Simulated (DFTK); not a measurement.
# K2Se (Fm-3m) in DFTK: reference runs

How does K2Se come out in PBE? The cell is run as given.

All numbers are computed with DFTK 0.8.2; they aren't measurements. Logs are shortened: lines on timing, memory, paths and dates and some standing lists are left out, and cuts for length are marked.

## Step 1: The structure

It takes space group Fm-3m (No. 225, cubic). Conventional cell: a = 7.676 Å, b = 7.676 Å, c = 7.676 Å, α = 90.00°, β = 90.00°, γ = 90.00°. Se (site symmetry m-3m) has 8 K at 3.32 Å as nearest neighbours. K (site symmetry -43m) has 4 Se at 3.32 Å as nearest neighbours.

## Step 2: Single point, PBE

File run.jl:

```julia
using DFTK
using PseudoPotentialData
using Unitful, UnitfulAtomic
using LinearAlgebra, Printf
include("save.jl")
disable_threading()

# lattice vectors are the columns
lattice = austrip(1u"Å") * [           0.0          3.838          3.838;
                    3.838            0.0          3.838;
                    3.838          3.838            0.0]
symbols   = [:Se, :K, :K]
positions = [[0.0, 0.0, 0.0],
             [0.75, 0.75, 0.75],
             [0.25, 0.25, 0.25]]
pseudopotentials = PseudoFamily("dojo.nc.sr.pbe.v0_4_1.standard.upf")
elements = Dict(s => ElementPsp(s, pseudopotentials) for s in unique(symbols))
atoms    = [elements[s] for s in symbols]

build_model(lattice, positions; symmetries=true) =
    model_DFT(lattice, atoms, positions;
              functionals=PBE(),
              temperature=austrip(0.05u"eV"),
              smearing=Smearing.FermiDirac(),
              symmetries)
Ecut  = 43.0  # hartree
kgrid = [6, 6, 6]
tol   = 1e-6
to_GPa = ustrip(uconvert(u"GPa", 1u"hartree/bohr^3"))

model = build_model(lattice, positions)
basis = PlaneWaveBasis(model; Ecut, kgrid)
display(basis)
scfres = self_consistent_field(basis;
                               tol,
                               nbandsalg=AdaptiveBands(model; n_bands_converge=22))
display(scfres.energies)
@printf "Fermi level: %.6f eV\n" ustrip(auconvert(u"eV", something(scfres.εF, NaN)))
forces = compute_forces_cart(scfres)
println("Forces (eV/Å)")
for (s, f) in zip(symbols, forces)
    @printf "%-3s %12.6f %12.6f %12.6f\n" s ustrip.(auconvert.(u"eV/Å", f))...
end
stress = compute_stresses_cart(scfres)
println("Stress (GPa)")
display(round.(stress * to_GPa; digits=4))
println("Levels at the first k-point (eV): ", round.(ustrip.(auconvert.(u"eV", scfres.eigenvalues[1][1:scfres.n_bands_converge])); digits=4))
save_scf!(scfres; forces, stress)
```

Potentials or basis: dojo.nc.sr.pbe.v0_4_1.standard.upf (PBE).

Run with:

```bash
> julia --threads=1 run.jl  # save.jl only writes the numbers to a file and isn't shown; printed stress counts tension as positive; times include loading and compiling
```

What it wrote:

```text
PlaneWaveBasis discretization:

    Ecut                 : 43.0 Ha
    fft_size             : (64, 64, 64), 262144 total points
    kgrid                : MonkhorstPack([6, 6, 6])
    num.   red. kpoints  : 216
    num. irred. kpoints  : 16

    Discretized Model(gga_x_pbe+gga_c_pbe, 3D):
        lattice (in Bohr)    : [0         , 7.25277   , 7.25277   ]
                               [7.25277   , 0         , 7.25277   ]
                               [7.25277   , 7.25277   , 0         ]
        unit cell volume     : 763.03 Bohr³

        atoms                : K₂Se
        pseudopot. family    : PseudoFamily("dojo.nc.sr.pbe.v0_4_1.standard.upf")

        num. electrons       : 34
        spin polarization    : none
        temperature          : 0.0018375 Ha
        smearing             : DFTK.Smearing.FermiDirac()

        terms                : Kinetic()
                               AtomicLocal()
                               AtomicNonlocal()
                               Ewald(nothing)
                               PspCorrection()
                               Hartree()
                               Xc(gga_x_pbe, gga_c_pbe)
                               Entropy()
n     Energy            log10(ΔE)   log10(Δρ)   Diag   Δtime
---   ---------------   ---------   ---------   ----   ------
  1   -181.4515090927                   -0.85    8.1    30.3s
  2   -181.4664825858       -1.82       -1.35    2.7    14.2s
  3   -181.4682397862       -2.76       -1.64    4.5    18.7s
  4   -181.4682958075       -4.25       -2.20    1.1    13.0s
  5   -181.4683209101       -4.60       -2.84    4.2    19.6s
  6   -181.4683245941       -5.43       -3.53    5.6    16.2s
  7   -181.4683250422       -6.35       -3.76    5.4    16.6s
  8   -181.4683250834       -7.39       -4.28    4.6    15.4s
  9   -181.4683250984       -7.82       -4.69    6.5    19.9s
 10   -181.4683250998       -8.84       -5.15    6.1    20.3s
 11   -181.4683250999      -10.32       -5.56    4.4    15.5s
 12   -181.4683250999      -11.23       -6.47    3.6    13.5s
Energy breakdown (in Ha):
    Kinetic             98.9982459
    AtomicLocal         -174.5005391
    AtomicNonlocal      -44.6211703
    Ewald               -88.0672003
    PspCorrection       2.0667268
    Hartree             61.7235113
    Xc                  -37.0678993
    Entropy             -0.0000000

    total               -181.468325099891
Fermi level: 2.414927 eV
Forces (eV/Å)
Se     -0.000000    -0.000000    -0.000000
K       0.000000     0.000000     0.000000
K      -0.000000    -0.000000    -0.000000
Stress (GPa)
3×3 StaticArraysCore.SMatrix{3, 3, Float64, 9} with indices SOneTo(3)×SOneTo(3):
 -0.4535   0.0      0.0
  0.0     -0.4535   0.0
  0.0      0.0     -0.4535
Levels at the first k-point (eV): [-43.5471, -43.5471, -43.5471, -43.5444, -43.5444, -28.0044, -27.9499, -11.5796, -11.5796, -11.5796, -11.4019, -11.4019, -11.4019, -8.6852, 1.2044, 1.2044, 1.2044, 3.4911, 6.6631, 6.6631, 8.6664, 8.6664]
```

It took 6.1 min on 1 thread of Intel Xeon Platinum 8488C (Sapphire Rapids), shared host; peak memory 2.3 GiB.

Results:

```yaml
Free_energy: -4938.0047 eV
Pressure: 0.5 GPa
Band_gap_on_the_k_mesh: 2.15 eV, indirect (least direct gap 2.29 eV)
```

A k mesh can miss the band edges. A hybrid or GW would open this gap; PBE tends to underestimate it.
